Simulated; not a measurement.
The system is NiO2.

```
Ni O
1.0
     2.79878    0.00000    0.00000
    -1.39939    2.42382    0.00000
     0.00000    0.00000    4.61827
Ni O
1 2
Direct
  0.00000 0.00000 0.50000
  0.33333 0.66667 0.29396
  0.66667 0.33333 0.70604
```

The cell comes from a database or a generator and needn't be the stable form of this composition.

Base run:

```yaml
Program: an electronic-structure code
Functional: PBE
Potentials_or_basis: built-in PAW
Cutoff: "420 eV (not typed: the program's choice for these potentials)"
k_mesh: 9 × 9 × 5
Occupations: fermi-dirac, width 0.05 eV
Spin: collinear spin, ferromagnetic start
Starting_moments: "[1.0, 0.0, 0.0] μB"
Fixed_moment: 1 μB
```

Its results: pressure 8.3 GPa; site moments Ni +0.58; O +0.18 μB; largest force 0.196 eV/Å.

Q: After a change of settings the same cell gave: pressure 11.8 GPa; site moments Ni +0.85; O +0.28 μB; largest force 0.357 eV/Å. Which change was it?
A. fixed moment from 1 μB to 2 μB; moments at the start from [1.0, 0.0, 0.0] to [2.0, 0.0, 0.0]
B. fixed moment from 1 μB to 0.5 μB; moments at the start from [1.0, 0.0, 0.0] to [0.5, 0.0, 0.0]
C. fixed moment from 1 μB to 1.5 μB; moments at the start from [1.0, 0.0, 0.0] to [1.5, 0.0, 0.0]
D. fixed moment from 1 μB to 0.2 μB; moments at the start from [1.0, 0.0, 0.0] to [0.2, 0.0, 0.0]

A: C.

Caveats: the total moment is fixed, so each spin has its own Fermi level; a cell with one magnetic atom can't hold antiferromagnetic order, which such compounds often take; the thresholds are loose for stress.

Cost: 7 timed runs behind this (PBE single point; inputs of 3 atoms) took 1.3 to 2.5 s of wall time each (median 2.2 s), on 2 threads of Intel Xeon 6975P-C (Granite Rapids). Launch command: `dft run input.yaml --threads 2 --pin off --max-ram 5632MiB --backend cpu --events-out ev --progress --plain --runs-dir out`. The hosts were shared, and the program was a development build.
